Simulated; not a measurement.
CuO:

```
Cu O
1.0
     2.87950    0.00000    0.00000
     0.03907    2.87928    0.00000
     0.01750    0.01724    5.17634
Cu O
2 2
Direct
  0.00000 0.50000 0.00000
  0.50000 0.00000 0.50000
  0.99842 0.00167 0.74989
  0.00158 0.99833 0.25011
```

The cell comes from a database or a generator and needn't be the stable form of this composition.

- Program: an electronic-structure code
- Task: relaxation of cell and atoms
- Functional: PBEsol
- Potentials or basis: built-in PAW
- Cutoff: 420 eV (not typed: the program's choice for these potentials)
- k mesh: 9 × 9 × 5
- Occupations: fermi-dirac, width 0.05 eV
- Spin: no spin polarisation
- Hubbard terms: Cu d U = 8 eV

At the start: volume 10.73 Å³/atom.

Task: Where does the relaxation end?

Result: It ends after 10 steps and the volume is 11.00 Å³/atom (+2.5 %); space group P4_2/mmc (No. 131, to 0.05 Å).

The path:
```tsv
step	energy change (eV)	largest force (eV/Å)	volume (Å³)
1	0.0000	0.0082	42.92
2	-0.0065	0.0065	43.39
3	-0.0075	0.0022	43.89
4	-0.0074	0.0002	43.90
5	-0.0075	0.0001	43.90
6	-0.0125	0.0001	43.90
7	-0.0123	0.0000	43.96
8	-0.0126	0.0002	43.96
9	-0.0125	0.0010	43.98
10	-0.0126	0.0011	43.98
```

Final structure:
```xyz
4
Lattice="2.9275 -0.0115 -0.0027 0.0282 2.9270 -0.0028 0.0129 0.0125 5.1324" Properties=species:S:1:pos:R:3 pbc="T T T"
Cu    0.0141    1.4635   -0.0014
Cu    1.4702    0.0005    2.5649
O     2.9353   -0.0005    3.8467
O     0.0333    2.9284    1.2803
```

Caveat: the plane-wave basis is chosen anew once the cell has moved, so the energies of steps on either side of that aren't comparable; the pressure holds a Pulay correction of +0.7 GPa for the finite cutoff; the run has no spin polarisation; U without spin polarisation on a metal has little footing; the PAW data sets come from PBE, with cores solved anew for the run's functional, which leaves a small shift of forces and pressure.

Cost: the PBEsol+U cell relaxation behind this (4 atoms in its input) took 3.8 min of wall time on 2 threads of Intel Xeon at 2.5 GHz (Skylake/Cascade Lake), with a peak memory of 0.67 GiB. Command: `dft run input.yaml --threads 2 --pin off --max-ram 5632MiB --backend cpu --events-out ev --progress --plain --runs-dir out`. The host was shared, so the time is rough. The program was a development build.
